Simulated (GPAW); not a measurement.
The system is AlN.

```
CELL_PARAMETERS angstrom
3.11300 0.00000 0.00000
-1.55650 2.69594 0.00000
0.00000 0.00000 4.98100
ATOMIC_POSITIONS crystal
Al 0.66667 0.33333 0.50000
Al 0.33333 0.66667 0.00000
N 0.66667 0.33333 0.88000
N 0.33333 0.66667 0.38000
```

| Property | Result |
| --- | --- |
| Program | GPAW 26.7.0 |
| Task | relaxation of cell and atoms |
| Functional | M06-L |
| Dispersion | D3 |
| Potentials or basis | GPAW PAW data sets (gpaw-data 1.2.1) |
| Cutoff | 800 eV |
| Basis | pw |
| k mesh | 7 × 7 × 4 |
| Occupations | fermi-dirac, width 0.05 eV |
| Spin | no spin polarisation |

At the start: pressure -4.7 GPa; volume 10.45 Å³/atom.

**Question.** How do energy, volume and symmetry change on relaxing?

**Answer.** Over 5 steps the energy falls by 2.8 meV/atom and the volume is 10.21 Å³/atom (-2.3 %); space group P6_3mc (No. 186, to 0.05 Å).

The path:
```tsv
step	energy change (eV)	largest force (eV/Å)	pressure (GPa)	volume (Å³)
1	0.0000	0.1148	-4.71	41.80
2	-0.0039	0.0698	-4.08	41.67
3	-0.0110	0.1005	-0.68	40.97
4	-0.0112	0.0716	-0.43	40.92
5	-0.0114	0.0019	0.01	40.83
```

Final structure:
```
Al N
1.0
     3.08675    0.00000    0.00000
    -1.54338    2.67321    0.00000
     0.00000    0.00000    4.94851
Al N
2 2
Direct
  0.66667 0.33333 0.49920
  0.33333 0.66667 0.99921
  0.66667 0.33333 0.88076
  0.33333 0.66667 0.38078
```

Caveat: the real-space grid changes only in steps as the cell moves; the PAW data sets were made with another functional, which shifts forces and pressure a little.

Timing: the M06-L+D3 cell relaxation behind this (4 atoms in its input) needed 20 min of wall time on one thread of Arm Neoverse V2. The host was shared, so the time is rough.
